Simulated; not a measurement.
Space group P4/mmm (No. 123). a = 2.936 Å, b = 2.936 Å, c = 3.509 Å, α = 90.00°, β = 90.00°, γ = 90.00°
| atom | site | symmetry | x | y | z |
| --- | --- | --- | --- | --- | --- |
| Mn | 1a | 4/mmm | 0.0000 | 0.0000 | 0.0000 |
| Pt | 1d | 4/mmm | 0.5000 | 0.5000 | 0.5000 |

Equation of state of this MnPt structure (not necessarily the ground state), with shape and atoms relaxed at each volume where symmetry leaves them free. It has no gap at any of these volumes. Theory: DFT PBE, scalar-relativistic, plane waves, PAW.

Settings: cutoff 420 eV, Γ-centred mesh 14×14×12 on the computed 2-atom cell, Gaussian smearing of 0.10 eV; collinear spin.

```csv
V (Å³/atom),E − E(largest V) (meV/atom),P (GPa)
13.312,71.19,25.28
13.766,8.75,18.39
14.220,-34.02,11.57
14.674,-58.52,5.52
15.127,-66.49,0.03
15.581,-59.91,-4.66
16.035,-40.98,-8.62
16.640,0.00,-12.83
```

Fit a third-order Birch–Murnaghan equation to E(V).

V0 = 15.15 Å³/atom, B0 = 166 GPa, B0' = 3.2.

Spin-orbit coupling is left out, which matters for the bands of heavy elements. Only parallel moments were tried here.

Timing: 8 of the runs behind this (inputs of 2 atoms) needed 52 s to 2.1 min of wall time each (median 96 s), on one thread of AMD EPYC 7R43 (Zen 3) or Arm Neoverse V1. The hosts were shared with other jobs. The program was a development build.
